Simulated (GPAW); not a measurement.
Runs of GPAW 26.7.0 on NbC (Niobocarbide). Symmetry: Fm-3m, No. 225, cubic system. Conventional cell: a = 4.469 Å, b = 4.469 Å, c = 4.469 Å, α = 90.00°, β = 90.00°, γ = 90.00°. Nb (site symmetry m-3m) has 6 C at 2.23 Å as nearest neighbours. C (site symmetry m-3m) is surrounded by 6 Nb at 2.23 Å. 

| task | level | potentials or basis | spin | cell | k mesh | smearing | band path | band points | optimizer | fmax | max steps | gap on the mesh (eV) | pressure (GPa) | relaxed volume (Å³/atom) |
| --- | --- | --- | --- | --- | --- | --- | --- | --- | --- | --- | --- | --- | --- | --- |
| band structure | LDA | the program's PAW data sets (release 1.2.1) made for this functional, pw | off | as given | 10 × 10 × 10 | fermi-dirac 0.05 eV | GXWKGLUWLK,UX | 80 | - | - | - | - | (b) | - |
| relaxation of cell and atoms | PBE | GPAW PAW data sets (gpaw-data 1.2.1), pw | off | relaxed | 10 × 10 × 10 | fermi-dirac 0.05 eV | - | - | LBFGS | 0.05 eV/Å | 40 | none | 0.0 | 11.22 |
| band structure | PBEsol | PAW data sets generated in the run's folder for this functional, pw | off | as given | 10 × 10 × 10 | fermi-dirac 0.05 eV | GXWKGLUWLK,UX | 80 | - | - | - | - | (a) | - |
| single point | PBE | GPAW PAW data sets (gpaw-data 1.2.1), pw | off | as given | 10 × 10 × 10 | gaussian 0.011 eV | - | - | - | - | - | none | 1.6 | - |
| relaxation of cell and atoms | PBEsol | PAW data sets generated in the run's folder for this functional, pw | off | relaxed | 10 × 10 × 10 | fermi-dirac 0.05 eV | - | - | LBFGS | 0.02 eV/Å | 60 | none | 0.1 | (c) |
| relaxation of cell and atoms | LDA | the program's PAW data sets (release 1.2.1) made for this functional, pw | off | relaxed | 10 × 10 × 10 | fermi-dirac 0.05 eV | - | - | FIRE | 0.05 eV/Å | 60 | none | -0.3 | 10.76 |
| band structure | PBEsol | PAW data sets generated in the run's folder for this functional, pw | SOC, no magnetisation | as given | 7 × 7 × 7 | fermi-dirac 0.05 eV | GXWKGLUWLK,UX | 100 | - | - | - | - | -5.6 | - |
| band structure | revPBE | the program's PAW data sets (release 1.2.1) made for this functional, pw | off | as given | 10 × 10 × 10 | fermi-dirac 0.05 eV | GXWKGLUWLK,UX | 80 | - | - | - | - | 4.8 | - |
| band structure | PBE | GPAW PAW data sets (gpaw-data 1.2.1), pw | off | as given | 10 × 10 × 10 | fermi-dirac 0.05 eV | GXWKGLUWLK,UX | 100 | - | - | - | - | 1.6 | - |
| relaxation of cell and atoms | RPBE | the program's PAW data sets (release 1.2.1) made for this functional, pw | off | relaxed | 10 × 10 × 10 | fermi-dirac 0.05 eV | - | - | LBFGS | 0.02 eV/Å | 100 | none | 0.1 | 11.38 |
| relaxation of cell and atoms | revPBE | the program's PAW data sets (release 1.2.1) made for this functional, pw | off | relaxed | 10 × 10 × 10 | fermi-dirac 0.05 eV | - | - | LBFGS | 0.02 eV/Å | 60 | none | 0.0 | 11.33 |
| band structure | RPBE | the program's PAW data sets (release 1.2.1) made for this functional, pw | off | as given | 10 × 10 × 10 | fermi-dirac 0.05 eV | GXWKGLUWLK,UX | 80 | - | - | - | - | 5.9 | - |

Alike in all rows: cutoff (eV) 800.

Question: Fill in the values left out.

Answer: (a) -5.7; (b) -11.4; (c) 10.95.

Caveats: the real-space grid changes only in steps as the cell moves (some runs); spin-orbit coupling was added after a scalar SCF, so levels and gaps hold it while energy, forces, pressure and moments don't (some runs); this program's spin-orbit splittings come out too wide for heavy elements (some runs).

A k mesh can miss the band edges, and rows without SOC leave out spin-orbit coupling on Nb.

A gap of «none» marks a metal or a gap under the smearing width.

Time and hardware: 12 timed runs behind this (inputs of 2 atoms) needed 24 s to 2.8 min of wall time each (median 54 s), on one thread of Arm Neoverse V1. Of these: PBE single point, 24 s; PBEsol band structure (2 runs), 44 to 53 s each; revPBE band structure, 49 s; revPBE cell relaxation, 64 s; PBE cell relaxation, 66 s; LDA cell relaxation, 2.8 min. The times give a sense of scale, and aren't a controlled comparison. The hosts were shared with other jobs.
